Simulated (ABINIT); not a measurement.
A calculation with ABINIT 10.8.3 (patched build) of CuO (ASE script, Cartesian positions):

File run.py:

```python
import json, os
import numpy as np
from ase.units import GPa
from ase.calculators.abinit import Abinit, AbinitProfile
from ase.io import read

atoms = read('CuO.xyz')

profile = AbinitProfile(command='mpirun --bind-to none -np 4 abinit', pp_paths=[os.path.abspath('pseudos')])
params = dict(
    pps='pawxml', xc='PBE',
    chksymtnons=0,
    tolsym=1e-06,
    ecut=707.496,
    pawecutdg=1306.1465,
    pawxcdev=0,
    pawovlp=-1,
    kptopt=1,
    ngkpt=[10, 10, 5],
    nshiftk=1,
    shiftk=[0.0, 0.0, 0.0],
    ixc=11,
    nband=30,
    occopt=3,
    tsmear=0.05,
    nstep=100,
    tolvrs=1e-09,
    prtwf=0,
    prtden=0,
)

atoms.calc = Abinit(profile=profile, directory='run', **params)
energy = atoms.get_potential_energy()
forces = atoms.get_forces()
stress = atoms.get_stress()
print(f'energy {energy:.6f} eV')
print('forces (eV/A)')
print(np.round(forces, 5))
print('stress (GPa, Voigt, tension positive)', np.round(stress / GPa, 4))
json.dump(dict(energy=energy, forces=forces.tolist(), stress=stress.tolist(), cell=atoms.cell.tolist(), frac=atoms.get_scaled_positions(wrap=False).tolist()), open('results.json', 'w'))
```

The input CuO.xyz:

```xyz
4
Lattice="2.3055752800 -1.7296126400 0.0728065900 2.3157556600 1.7435441000 0.0481486400 -0.7080927800 -0.0389675500 5.1290691300" Properties=species:S:1:pos:R:3 pbc="T T T"
Cu     1.1008118190      0.8092754793      0.3340930879
Cu     1.1067118793     -0.5642900812      2.4734964486
O      1.8111344111     -0.4787522425      1.4094805096
O      1.8511991146      0.1962126924      3.6579664421
```

Potentials or basis: JTH PAW PBE v2.0.

The run is started by

```bash
$ python run.py
```

**Question.** Write the same calculation in another form: native input, structure from a POSCAR.

**Answer.** As run:

Contents of run.abi:

```
pp_dirpath "./"
pseudos "Cu.GGA_PBE-JTH.xml, O.GGA_PBE-JTH.xml"

structure "poscar:POSCAR"
natom 4
chkprim 0
chksymtnons 0
tolsym 1.0e-6

ecut 26.0
pawecutdg 48.0
pawxcdev 0
pawovlp -1

kptopt 1
ngkpt 10 10 5
nshiftk 1
shiftk 0.0 0.0 0.0

ixc 11

nband 30
occopt 3
tsmear 0.00183747

nstep 100
tolvrs 1.0e-9

iomode 3
prtwf 0
prtden 0
prteig 0
prtebands 0
```

POSCAR

```
CuO
1.0
    2.3055752800     -1.7296126400      0.0728065900
    2.3157556600      1.7435441000      0.0481486400
   -0.7080927800     -0.0389675500      5.1290691300
Cu O
2 2
Direct
    0.0142532200      0.4796454100      0.0604322300  Cu
    0.4708797100      0.1540682100      0.4741201700  Cu
    0.5692681500      0.2960328600      0.2639427200  O
    0.4455989200      0.5702535100      0.7015048700  O
```

Potentials or basis: JTH PAW PBE v2.0.

Launch:

```bash
$ mpirun --bind-to none -np 4 abinit run.abi > log 2>&1
```

Both were run:

|  | ASE script, Cartesian positions | native input, structure from a POSCAR |
| --- | --- | --- |
| Pressure | 97.2 GPa | 97.2 GPa |
| Largest force | 41.816 eV/Å | 41.816 eV/Å |
| Band gap on the k mesh | none (metal or under the smearing width) | none (metal or under the smearing width) |

Keys that steer only the numerical path or the files written may differ.

Caveat: the atomic spheres overlap; the cell as given lies far from equilibrium; so large a pressure means that the cell lies far from this level's equilibrium, or that cutoff or potentials fall short; the run has no spin polarisation; semilocal functionals often make such compounds metallic where correlation or magnetic order opens a gap, which also shifts bond lengths; forces of over 1 eV/Å show positions far from the minimum, so gaps and moduli don't describe the material at rest.

Of two timed runs behind this (PBE single point; inputs of 4 atoms), the shorter needed 3.1 min of wall time and the longer 3.2 min, on 4 MPI ranks of Arm Neoverse V1. The hosts were shared with other jobs, which can slow a run.
